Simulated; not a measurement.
Slab: MoS2, a slab with vacuum.

```
CELL_PARAMETERS angstrom
3.18454 0.00000 0.00000
-1.59227 2.75789 0.00000
0.00000 0.00000 21.67053
ATOMIC_POSITIONS crystal
Mo 0.33333 0.66667 0.85116
Mo 0.66667 0.33333 0.14884
S 0.66667 0.33333 0.77963
S 0.33333 0.66667 0.07725
S 0.66667 0.33333 0.92275
S 0.33333 0.66667 0.22037
```

Base run:

```yaml
Program: an electronic-structure code
Functional: r2SCAN
Potentials_or_basis: all-electron LAPW, scalar-relativistic
Cutoff: 241 eV (chosen from the basis error)
Basis_error_allowed: 0.002 eV/atom
k_mesh: 10 × 10 × 2
Occupations: fermi-dirac, width 0.05 eV
Spin: no spin polarisation
```

Its results: band gap on the k mesh 1.47 eV, indirect (least direct gap 2.00 eV); largest force 0.035 eV/Å.

Q: The run is repeated on the same cell with these changes: functional from r2SCAN to LDA. What comes out?

A: Band gap on the k mesh 1.36 eV, indirect (least direct gap 1.89 eV); largest force 0.375 eV/Å.

r2SCAN gives the wider gap, since meta-GGAs in the generalised Kohn-Sham scheme recover part of the derivative discontinuity.

A k mesh can miss the band edges.

Wall-clock times with 6 atoms in the input: LDA band structure, 48 s; r2SCAN band structure, 51 s. They ran on 4 threads of Arm Neoverse V1. Each time covers all that its run computed. The hosts were shared, so the times are rough. The program was a development build.
